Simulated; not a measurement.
Crystal: FeNi3 (Awaruite).

```
Ni Fe
1.0
     3.54500    0.00000    0.00000
     0.00000    3.54500    0.00000
     0.00000    0.00000    3.54500
Ni Fe
3 1
Direct
  0.50000 0.50000 0.00000
  0.50000 0.00000 0.50000
  0.00000 0.50000 0.50000
  0.00000 0.00000 0.00000
```

Base run:

```yaml
Program: an electronic-structure code
Functional: r2SCAN
Potentials_or_basis: all-electron LAPW, scalar-relativistic
Cutoff: 282 eV (chosen from the basis error)
Basis_error_allowed: 0.002 eV/atom
k_mesh: 8 × 8 × 8
Occupations: fermi-dirac, width 0.05 eV
Spin: collinear spin, ferromagnetic start
Starting_moments: "[1.0, 1.0, 1.0, 3.0] μB"
```

Its results: pressure -5.4 GPa; net moment 5.33 μB per cell; site moments Ni +0.77; Fe +3.24 μB.

Problem. After a change of settings the same cell gave: pressure -17.2 GPa; net moment 4.69 μB per cell; site moments Ni +0.63; Fe +2.87 μB. Which change was it?
A. functional from r2SCAN to PBE
B. functional from r2SCAN to LDA
C. functional from r2SCAN to PBEsol

Solution. B.

Time and hardware: 4 timed runs behind this (inputs of 4 atoms) took 23 to 40 s of wall time each, on 4 threads of Intel Xeon Platinum 8259CL (Skylake/Cascade Lake). The hosts were shared with other jobs. The program was a development build.
